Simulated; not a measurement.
What ZrSi2 must beat in the Zr–Si system

The calculation used DFT PBE, scalar-relativistic, plane waves, PAW. All cells share a 420 eV cutoff and Γ-centred k meshes spaced at most about 0.3 Å⁻¹ (about 0.25 or finer for metals, 2π included). No spin polarisation.

The zero of energy is the elements' standard structures at the same level; no fitted shifts are applied.

Temperature and zero-point effects are left out.

The table holds the lowest structure computed at each composition within 0.1 eV/atom of the hull, and the phase in question; other known phases may be missing.

```csv
phase,form,source,x(Si),ΔE_f (eV/atom)
Zr,element,-,0.0000,-0.001
Zr2Si,I4/mcm,COD,0.3333,-0.792
Zr5Si3,P6_3/mcm,COD,0.3750,-0.833
Zr3Si2,P4/mbm,Materials Project,0.4000,-0.897
Zr5Si4,P4_12_12,Materials Project,0.4444,-0.917
ZrSi,"CrB type, Cmcm",COD,0.5000,-0.947
ZrSi2,Cmcm,COD,0.6667,?
Si,element,-,1.0000,-0.001
```

The lowest database cells of Zr (-0.001) and Si (-0.001) lie slightly below the reference, hence the non-zero entries.

Question: Below what formation energy would ZrSi2 be stable against the other rows?

Answer: The lowest mixture at x = 0.6667 joins ZrSi (x = 0.5000) and Si (x = 1.0000). The lever rule gives a share t = (0.6667 − 0.5000)/(1.0000 − 0.5000) = 0.333 of the atoms in Si, so the tie line stands at -0.947 + 0.333 × (-0.001 − (-0.947)) = -0.632 eV/atom.

Question: What does the calculation give, and what follows?

Answer: The cell (Cmcm; a = 3.705 Å, b = 14.788 Å, c = 3.679 Å) has -0.666 eV/atom, 34 meV/atom below the line. So it is stable against the phases computed.
